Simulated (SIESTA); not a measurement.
## GaP under changes of volume

One of the cells (20.236 Å³/atom); the others are scaled copies at fixed shape and fractional positions:

```
CELL_PARAMETERS angstrom
3.84172 0.00000 0.00000
-1.92086 3.32703 0.00000
0.00000 0.00000 6.33293
ATOMIC_POSITIONS crystal
Ga 0.33333 0.66667 0.00005
Ga 0.66667 0.33333 0.50005
P 0.33333 0.66667 0.37395
P 0.66667 0.33333 0.87395
```

Measurements of this composition are mostly on another form, of space group No. 216.

| Property | Result |
| --- | --- |
| Program | SIESTA 5.4.2 |
| Functional | PBE |
| Potentials or basis | SG15 1.2 (PBE files) or PseudoDojo by element |
| Basis | DZP (energy shift 0.002 Ry) |
| Grid cutoff | 800 Ry |
| Energy shift | 0.002 Ry |
| k mesh | 8 × 8 × 4 |
| Occupations | fermi-dirac, width 0.05 eV |
| Spin | no spin polarisation |

| volume (Å³/atom) | energy over the lowest point (meV/atom) | pressure (GPa) | gap on the mesh (eV) | largest force (eV/Å) |
| --- | --- | --- | --- | --- |
| 19.022 | 57.44 | 9.8 | 1.44 | 0.035 |
| 19.427 | 35.54 | 7.5 | 1.38 | 0.035 |
| 19.831 | 19.36 | 5.3 | 1.32 | 0.030 |
| 20.236 | ? | ? | ? | ? |
| 20.641 | 2.29 | 1.7 | 1.21 | 0.004 |
| 21.046 | 0.00 | 0.2 | 1.16 | 0.003 |
| 21.450 | 1.34 | -1.2 | 1.11 | 0.003 |

Q: What does the run at 20.236 Å³/atom give?

A: Energy over the lowest point 8.51 meV/atom; pressure 3.3 GPa; gap on the mesh 1.26 eV; largest force 0.016 eV/Å.

Worked out: A Birch-Murnaghan fit of order 3 (a polynomial in V^(-2/3)) to the other rows has its minimum at 21.09 Å³/atom with B0 = V·E''(V) = 73 GPa and B' = 5.6 at fixed shape and positions, which overstates the stiffness. It gives 8.54 meV/atom at 20.236 Å³/atom, against the run's 8.51, and -dE/dV = 3.4 GPa, against 3.3. A straight line through the other rows of the gap, of slope -2.75 eV per unit of ln V (its deformation potential), gives 1.27 eV, against the run's 1.26.

Energies are extrapolated to zero smearing.

Caveats: semicore shells carry a single zeta, which can move pressures by several GPa and volumes by a few percent; the basis of atomic orbitals isn't converged, which shifts pressures, moduli and gaps.

A mesh can miss the band edges. Spin-orbit coupling on Ga is left out.

Time and hardware: 7 timed runs behind this (PBE single point; inputs of 4 atoms) took 2.2 to 2.5 min of wall time each (median 2.3 min), on one thread of Arm Neoverse V1. Launch command of the longest: `siesta GaP.fdf > GaP.out 2>&1`. The hosts were shared with other jobs, which can slow a run.
